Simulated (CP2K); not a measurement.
## Zr under changes of volume

One of the cells (23.719 Å³/atom); the others are scaled copies at fixed shape and fractional positions:

```
CELL_PARAMETERS angstrom
3.13501 0.00000 0.00000
-1.04500 2.95572 0.00000
-1.04500 -1.47786 2.55973
ATOMIC_POSITIONS crystal
Zr 0.00000 0.00000 0.00000
```

This isn't the form of Zr at room conditions, which is hcp.

```yaml
Program: CP2K 2026.2
Functional: LDA
Potentials_or_basis: GTH_POTENTIALS Zr GTH-PADE-q12; TZVP-MOLOPT-PBE-GTH basis
Density_cutoff: 6123 eV
k_mesh: 10 × 10 × 10
Occupations: fermi-dirac, width 0.05 eV
Spin: no spin polarisation
```

```csv
volume (Å³/atom),energy over the lowest point (meV/atom),pressure (GPa)
22.296,0.00,-5.7
22.770,19.74,-7.3
23.245,44.15,-8.8
23.719,72.61,-10.1
24.193,104.61,-11.3
24.668,139.86,-12.4
25.142,?,?
```

**Question.** What does the run at 25.142 Å³/atom give?

**Answer.** Energy over the lowest point 178.15 meV/atom; pressure -13.4 GPa.

Worked out: A Birch-Murnaghan fit of order 3 (a polynomial in V^(-2/3)) to the other rows has no minimum within the range. It gives 177.78 meV/atom at 25.142 Å³/atom, against the run's 178.15, and -dE/dV = -13.2 GPa, against -13.4.

Energies are extrapolated to zero smearing.

Caveats: the basis of atomic orbitals isn't converged, which shifts pressures, moduli and gaps.

Timing: 7 timed runs behind this (LDA single point) took 36 to 46 s of wall time each (median 42 s), on one thread of AMD EPYC 9R45 (Zen 5). Launch command: `OMP_NUM_THREADS=1 cp2k.psmp -i zr_eos.inp -o zr_eos.out`. The hosts were shared with other jobs, which can slow a run.
